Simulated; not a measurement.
Runs of the program on Ge2Mo. The structure is tetragonal, space group I4/mmm (No. 139). The conventional cell has a = 3.320 Å, b = 3.320 Å, c = 8.186 Å, α = 90.00°, β = 90.00°, γ = 90.00°. Around Mo (site symmetry 4/mmm) lie 10 Ge at 2.70 to 2.77 Å. Ge (site symmetry 4mm) has 5 Ge at 2.65 to 2.76 Å and 5 Mo at 2.70 to 2.77 Å as nearest neighbours. The cell comes from a database or a generator and needn't be the stable form of this composition.

```csv
level,U,hubbard projectors,double counting,gap on the mesh (eV),pressure (GPa),largest force (eV/Å)
LDA+U,Mo d U = 8 eV,ortho-atomic (the default),fll (the default),none,-3.4,(d)
LDA+U,Mo d U = 5 eV,ortho-atomic (the default),fll (the default),none,-6.3,0.33
LDA+U,Mo d U = 3 eV,ortho-atomic (the default),fll (the default),none,-6.4,0.20
LDA+U,Mo d U = 2 eV,ortho-atomic (the default),fll (the default),none,-6.3,0.13
LDA+U,Mo d U = 6 eV,ortho-atomic (the default),fll (the default),none,-5.9,0.41
LDA+U,Mo d U = 4 eV,ortho-atomic (the default),fll (the default),none,(b),0.26
LDA,-,-,-,none,-5.9,0.01
LDA+U,Mo d U = 1 eV,ortho-atomic (the default),fll (the default),none,(a),(c)
```

Alike in all rows: task band structure; potentials or basis built-in PAW; no spin polarisation; cell as given; k mesh 11 × 11 × 11; cutoff (eV) 420; smearing fermi-dirac 0.05 eV.

Q: Estimate the missing entries.

A: (a) -6.1; (b) -6.5; (c) 0.07; (d) 0.63.

Caveats: the PAW data sets come from PBE, with cores solved anew for the run's functional, which leaves a small shift of forces and pressure; U without spin polarisation on a metal has little footing (some runs); the U is typed as a test and isn't derived for this compound (some runs).

A k mesh can miss the band edges, and the runs leave out spin-orbit coupling on Ge, Mo.

A gap of «none» marks a metal or a gap under the smearing width.

Wall times with 3 atoms in the input: LDA band structure, 3.7 s; LDA+U band structure (7 runs), 5.5 to 6.7 s each. They ran on 2 threads of Intel Xeon 6975P-C (Granite Rapids). Launch command: `dft run input.yaml --threads 2 --pin off --max-ram 5632MiB --backend cpu --events-out ev --progress --plain --runs-dir out`. The times give a sense of scale, and aren't a controlled comparison. The hosts were shared, and the program was a development build.
